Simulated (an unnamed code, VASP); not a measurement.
# One calculation of RbH, two programs

```
Rb H
1.0
     0.00000    3.01850    3.01850
     3.01850    0.00000    3.01850
     3.01850    3.01850    0.00000
Rb H
1 1
Direct
  0.00000 0.00000 0.00000
  0.50000 0.50000 0.50000
```

Alike in both runs: task single point; functional PBE; k mesh 6 × 6 × 6; occupations gaussian, width 0.1 eV; no spin polarisation.

|  | VASP | unnamed code |
| --- | --- | --- |
| version | VASP 6.6.1 | unnamed code |
| potentials or method | VASP PAW PBE potentials, release 64 (Rb_sv, H) | scalar-relativistic, plane waves, PAW |
| plane-wave cutoff (eV) | 520 | 420 |
| valence electrons in the cell | 10 | 10 |

|  | VASP | unnamed code | unnamed code less VASP |
| --- | --- | --- | --- |
| gap on the k mesh at the Fermi level (eV) | 2.92 | 2.92 | +0.002 |
| least direct gap on the mesh (eV) | 2.92 | 2.92 | +0.002 |
| pressure (GPa) | 0.1 | 0.1 | +0.01 |

A k mesh can miss the band edges. PBE gaps usually lie below the measured ones, often by a third to a half.

Time and hardware:

|  | VASP | unnamed code |
| --- | --- | --- |
| wall time | not given | 0.27 s |
| run on | 1 core | 4 threads |
| processor | Intel Xeon 6975P-C (Granite Rapids) | Arm Neoverse V2 |
| launch command | `mpirun -np 1 vasp_std > vasp.out` | `dft run input.yaml --threads 4 --pin off --max-ram 5120MiB --backend cpu --events-out ev --progress --plain --runs-dir out` |

Each run was timed once on a shared host, so it is rough. A run may also have computed things that aren't shown. The unnamed code was a development build. These times show the scale of the cost.
